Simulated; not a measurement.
Input and command of a calculation (plane waves; scalar-relativistic PAW potentials unless the input names others):

```yaml
crystal:
  lattice:
    - [3.1576960597, -0.0020917227, 0.0061705317]
    - [-1.2755887639, 5.376165267, -0.0251463593]
    - [-1.2999095693, -0.9372183551, 5.2924196553]
  atoms:
    - { symbol: Li, position: [-0.0003549607, 0.1533097341, 0.3463346391] }
    - { symbol: Li, position: [1.0003549607, 0.8466902659, 0.6536653609] }
    - { symbol: H, position: [0.1781332623, 0.7626593977, 0.2636217155] }
    - { symbol: H, position: [0.8218667377, 0.2373406023, 0.7363782845] }
    - { symbol: O, position: [0.8899288535, 0.7838117273, 0.2842704426] }
    - { symbol: O, position: [0.1100711465, 0.2161882727, 0.7157295574] }
basis:
  ecutwfc: 420
kpoints:
  mp_grid: { grid: [6, 4, 4], shift: [0.5, 0.5, 0.5] }
hamiltonian:
  xc: pbe
  dispersion: d3bj
scf:
  occupations: { method: gaussian, width: 0.02 }
  algorithm: density_mixing
  mixing: { algorithm: broyden, beta: 0.05 }
output:
  forces: true
  eigenvalues: true
  stress: true
```

```bash
dft run input.yaml --threads 2 --pin off --max-ram 5120MiB --backend cpu --events-out ev --progress --plain --runs-dir out
```

Abridged log:
```
Pseudopotentials: kind: paw
Pseudopotential: Li, paw, valence charge 3, recommended cutoff 420 eV (normal)
Pseudopotential: H, paw, valence charge 1, recommended cutoff 420 eV (normal)
Pseudopotential: O, paw, valence charge 6, recommended cutoff 420 eV (normal)
Functional definition: PBE
Crystal: 6 atoms, lattice volume = 89.808 Å³
Basis set: ecut = 420 eV, 1753 PW (Γ), exchange–correlation on 48×80×80 points (8 copies of the dense FFT grid, shifted against one another)
Bands: 16, of which v1, the nominal top of the filled ones, is band 10 counted from 1 (9 counted from 0)
Symmetry: 2 space group operations
Space group: P-1 (ITA 2), of the structure as read, at distance tolerance 4.5e-5 Å
k-points: 48 of 96
Initial density: superposition of atomic densities (neutral atoms: chi_scale 0, normalization atom), corrected by the library's trained network
Initial wavefunctions: pseudopotential atomic-orbital guess
Functional: x = pbe(κ = 0.804, μ = 0.21951497), c = pbe(β = 0.06672455)
SCF iter   1: F=—  HF=-1578.516035 eV  |F-HF|=—  |Δ(HF+E_count)|=         —  Δρ=4.04e-3  dr2=1.95e-2  ethr=1.77e-3  ⟨swp⟩=6.1  Hψ=4106  notcnv=0
SCF iter   2: F=—  HF=-1578.514556 eV  |F-HF|=—  |Δ(HF+E_count)|=   1.48e-3  Δρ=3.42e-3  dr2=1.45e-2  ethr=9.77e-5  ⟨swp⟩=1.0  Hψ=1152  notcnv=0  defer=11  κ⁻¹=1.0e0(r=1)
SCF iter   3: F=—  HF=-1578.511061 eV  |F-HF|=—  |Δ(HF+E_count)|=   3.50e-3  Δρ=1.67e-3  dr2=1.60e-3  ethr=7.24e-5  ⟨swp⟩=2.0  Hψ=1192  notcnv=0  κ⁻¹=1.2e-4(r=2)
automatic band count: iteration 3 solves 15 bands in place of 16: the levels show a gap, and the empty bands left out lie too high to hold charge; the band table lists the bands solved (type scf.n_extra_bands for more)
SCF iter   4: F=—  HF=-1578.510892 eV  |F-HF|=—  |Δ(HF+E_count)|=   1.69e-4  Δρ=1.45e-3  dr2=1.32e-3  ethr=8.01e-6  ⟨swp⟩=1.0  Hψ=692  notcnv=0  defer=11  κ⁻¹=1.2e-4(r=3)
SCF iter   5: F=—  HF=-1578.510446 eV  |F-HF|=—  |Δ(HF+E_count)|=   4.46e-4  Δρ=3.01e-4  dr2=5.31e-5  ethr=6.58e-6  ⟨swp⟩=2.0  Hψ=1192  notcnv=0  defer=11  κ⁻¹=1.0e-5(r=4)
SCF iter   6: F=—  HF=-1578.510446 eV  |F-HF|=—  |Δ(HF+E_count)|=   2.87e-7  Δρ=2.53e-4  dr2=4.34e-5  ethr=2.66e-7  ⟨swp⟩=1.5  Hψ=837  notcnv=0  defer=11  κ⁻¹=8.2e-6(r=5)
SCF iter   7: F=—  HF=-1578.510460 eV  |F-HF|=—  |Δ(HF+E_count)|=   1.38e-5  Δρ=9.16e-5  dr2=4.65e-6  ethr=2.17e-7  ⟨swp⟩=2.0  Hψ=1074  notcnv=0  defer=11  κ⁻¹=2.2e-6(r=6)
SCF iter   8: F=—  HF=-1578.510462 eV  |F-HF|=—  |Δ(HF+E_count)|=   2.04e-6  Δρ=6.63e-5  dr2=2.09e-6  ethr=2.32e-8  ⟨swp⟩=2.2  Hψ=951  notcnv=0  defer=11  κ⁻¹=2.4e-7(r=7)
SCF iter   9: F=—  HF=-1578.510464 eV  |F-HF|=—  |Δ(HF+E_count)|=   2.07e-6  Δρ=1.33e-5  dr2=1.53e-7  ethr=1.05e-8  ⟨swp⟩=2.0  Hψ=1054  notcnv=0  defer=11  κ⁻¹=1.5e-7(r=8)
SCF iter  10: F=-1578.510464 eV  HF=-1578.510464 eV  |F-HF|=2.37e-10  |Δ(HF+E_count)|=   1.73e-7  Δρ=1.01e-5  dr2=4.45e-8  ethr=5.00e-10  ⟨swp⟩=7.0  Hψ=3123  notcnv=0
SCF 1 converged in 10 iterations: F = -1578.510464 eV  dr2 = 4.45e-8
SCF converged after 10 iterations
Stability not checked: this state was not tested for a lower state beside it, because the mixer in use, unlike msr1, does not test its closes by its own steps (another_mixer; see scf.mixing.algorithm and scf.lower_state_search)
Free energy (F): -1578.510464 eV
Harris-Foulkes:  -1578.510464 eV  (|F-HF|=2.37e-10)
Internal energy: -1578.510464 eV  (E = F + TS)
E sigma→0 (E₀):  -1578.510464 eV
Fermi energy:    -0.159231 eV
  E_disp       = -0.400022  (pairwise vdW)
--- Forces (eV/Å), atoms counted from 1 ---
  atom   1  Li    -0.00143499    -0.42384450     0.35918784
  atom   2  Li     0.00143499     0.42384450    -0.35918784
  atom   3  H      0.11122454    -0.30498154    -0.36425103
  atom   4  H     -0.11122454     0.30498154     0.36425103
  atom   5  O      0.07032854     0.62887826     0.74658397
  atom   6  O     -0.07032854    -0.62887826    -0.74658397
--- Stress (GPa, compression-positive) ---
       -0.391441      -0.402693      -0.456065
       -0.402691      -6.245678       1.853701
       -0.456062       1.853700      -5.595233
  P = ⅓ Tr σ = -4.0775 GPa (-40.775 kbar)
```

Apart from outputs and empty bands, the input differs from a reference run on usual settings in scf.algorithm: not typed → "density_mixing"; kpoints.mp_grid.shift: not typed → [0.5, 0.5, 0.5]; scf.mixing.algorithm: not typed → "broyden"; scf.mixing.beta: not typed → 0.05. The reference, at the same geometry (not necessarily relaxed), gave pressure -4.07 GPa, largest force 0.979 eV/Å, gap on the mesh 2.66 eV. This run converged in 10 SCF iterations (reference: 6) with an energy at zero smearing 0.03 meV/atom below the reference's, pressure -4.08 GPa, largest force 0.979 eV/Å, gap on the mesh 2.91 eV.

Time: 1.7 s on 2 threads of Intel(R) Xeon(R) Platinum 8488C (Sapphire Rapids), on a shared host, peak memory 0.43 GiB.